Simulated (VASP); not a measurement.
Runs of VASP 6.6.1 on Al2O3. The structure is trigonal, space group R3m (No. 160). Conventional cell: a = 3.002 Å, b = 3.002 Å, c = 17.300 Å, α = 90.00°, β = 90.00°, γ = 120.00°. Al (site symmetry 3m) is surrounded by 5 O at 1.73 to 1.96 Å. Al (site symmetry 3m) is surrounded by 6 O at 1.96 to 1.98 Å. Around O (site symmetry 3m) lie 4 Al at 1.96 Å. O (site symmetry 3m) has 4 Al at 1.92 to 1.98 Å as nearest neighbours. Around O (site symmetry 3m) lie 3 Al at 1.73 Å. Measurements of this composition are mostly on another form, of space group No. 167.

```csv
cell,target pressure,gap on the mesh (eV),pressure (GPa)
relaxed,-,4.02,0.0
relaxed to 2 GPa,2 GPa,(b),2.1
relaxed to 10 GPa,10 GPa,4.39,10.0
relaxed to 5 GPa,5 GPa,4.21,5.0
relaxed to 20 GPa,20 GPa,(a),20.0
```

Alike in all rows: task relaxation of cell and atoms; level PBE; potentials or basis VASP PAW PBE potentials, release 64 (Al, O); no spin polarisation; k mesh 7 × 7 × 7; cutoff (eV) 600; smearing fermi-dirac 0.05 eV.

Task: Estimate the missing entries.

Result: (a) 4.71; (b) 4.10.

Caveats: an odd mesh through Γ misses points on the zone boundary, where band edges often lie; the cell is relaxed towards a set pressure, so the enthalpy falls and the energy may rise (some runs).

Timing: 5 timed runs behind this (PBE cell relaxation; inputs of 5 atoms) needed 2.2 to 4.3 min of wall time each (median 3 min), on one MPI rank of Intel Xeon 6975P-C (Granite Rapids). Launch command: `mpirun -np 1 vasp_std > vasp.out`. The hosts were shared with other jobs.
